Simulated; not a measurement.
# MgCdTe2: the cell at several levels of theory

One table from this session's results is given with a row withheld; the runs are named, their logs left out.

Code: an electronic-structure code. PAW datasets, plane waves, zero pressure. Computed at 0 K without zero-point motion; spin polarisation is off.

## The structure to begin with

Space group P-4m2 (No. 115), tetragonal; a = 4.614 Å, c = 6.490 Å in the conventional setting, 34.54 Å³ an atom. Mg has 4 Te at 2.80 Å; Cd has 4 Te at 2.84 Å; Te has 2 Mg at 2.80 Å and 2 Cd at 2.84 Å.

The structure in full:

```cif
data_structure
_symmetry_space_group_name_H-M 'P 1'
_symmetry_Int_Tables_number 1
_cell_length_a 4.6136
_cell_length_b 4.6136
_cell_length_c 6.4905
_cell_angle_alpha 90.000
_cell_angle_beta 90.000
_cell_angle_gamma 90.000
_cell_volume 138.15
loop_
_atom_site_label
_atom_site_type_symbol
_atom_site_fract_x
_atom_site_fract_y
_atom_site_fract_z
_atom_site_occupancy
Mg1 Mg 0.50000 0.50000 0.50000 1
Cd1 Cd 0.00000 0.00000 0.00000 1
Te1 Te 0.00000 0.50000 0.25545 1
Te2 Te 0.50000 0.00000 0.74455 1
```

The first run:

input.yaml reads:

```yaml
crystal:
  lattice:
    - [4.6136162, 0.0, 0.0]
    - [0.0, 4.6136162, 0.0]
    - [0.0, 0.0, 6.49046643]
  atoms:
    - { symbol: Mg, position: [0.5, 0.5, 0.5] }
    - { symbol: Cd, position: [0.0, 0.0, 0.0] }
    - { symbol: Te, position: [0.0, 0.5, 0.25544965] }
    - { symbol: Te, position: [0.5, 0.0, 0.74455035] }
kpoints:
  mp_grid: { grid: [6, 6, 4] }
hamiltonian:
  xc: pbe
scf:
  occupations: { method: fermi_dirac, width: 0.02 }
relax:
  f_tol: 0.005
  cell: {}
output:
  write_density: true
  write_potential: true
  elf: true
  volumetric_format: npy
```

The run is started by

```
$ dft run input.yaml --threads 2 --pin off --max-ram 2211MiB --backend cpu --events-out ev --progress --plain --runs-dir out
```

Among the steps run: Relaxation with PBE; r2SCAN: cell and atoms; PBEsol: cell and atoms; Relaxing with LDA.

One of the session's tables, all rows but one given; the rest of the session is left out.

It belongs to the step «The cells side by side». 

```
 level  a (Å)  c (Å)  volume (Å³/atom)
   PBE  4.649  6.538            35.335
r2SCAN  4.613  6.486            34.503
PBEsol  4.580  6.436            33.757
   LDA      ?      ?                 ?
```

Estimate the missing values for LDA.

The run gave: a (Å): 4.527; c (Å): 6.359; volume (Å³/atom): 32.585. In the column «a (Å)» it is the lowest.

LDA gives the smallest cell and PBE the largest; they differ by 8.4 % in volume, a mean of 2.7 % in length.

Wall-clock times with 4 atoms in the input: PBEsol relaxation, 14 s; LDA relaxation, 15 s; PBE relaxation, 16 s; r2SCAN relaxation, 27 s. They ran on 2 threads of Intel Xeon 6975P-C (Granite Rapids). Each time covers all that its run computed. The hosts were shared, so the times are rough. The program was a development build.
